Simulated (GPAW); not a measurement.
Runs of GPAW 26.7.0 on Fe. Symmetry: Fmmm, No. 69, orthorhombic system. Conventional cell: a = 2.997 Å, b = 3.883 Å, c = 3.930 Å, α = 90.00°, β = 90.00°, γ = 90.00°. Fe (site symmetry mmm) is surrounded by 12 Fe at 2.45 to 2.76 Å. 

```csv
level,U,pressure (GPa),moment (μB)
PBEsol+U,Fe d U = 4 eV,(c),2.95
PBEsol+U,Fe d U = 8 eV,42.7,3.22
PBEsol+U,Fe d U = 1 eV,(b),2.61
PBEsol+U,Fe d U = 2 eV,7.0,2.65
PBEsol+U,Fe d U = 3 eV,14.5,(a)
PBEsol,-,-7.2,2.22
PBEsol+U,Fe d U = 6 eV,34.6,3.06
```

Alike in all rows: task band structure; potentials or basis PAW data sets generated in the run's folder for this functional, pw; spin collinear, ferromagnetic start; cell as given; k mesh 11 × 11 × 11; cutoff (eV) 600; smearing fermi-dirac 0.05 eV.

Task: Estimate the missing entries.

Result: (a) 2.82; (b) 3.7; (c) 21.7.

Caveats: the U is typed as a test and isn't derived for this compound (some runs); the pressure on the cell as given is tens of GPa (some runs).

Runs at the PBE level aren't shown here.

Wall-clock times: PBEsol band structure, 45 s; PBEsol+U band structure (6 runs), 45 to 90 s each. They ran on one thread of Arm Neoverse V2. This isn't a like-for-like benchmark. The hosts were shared with other jobs.
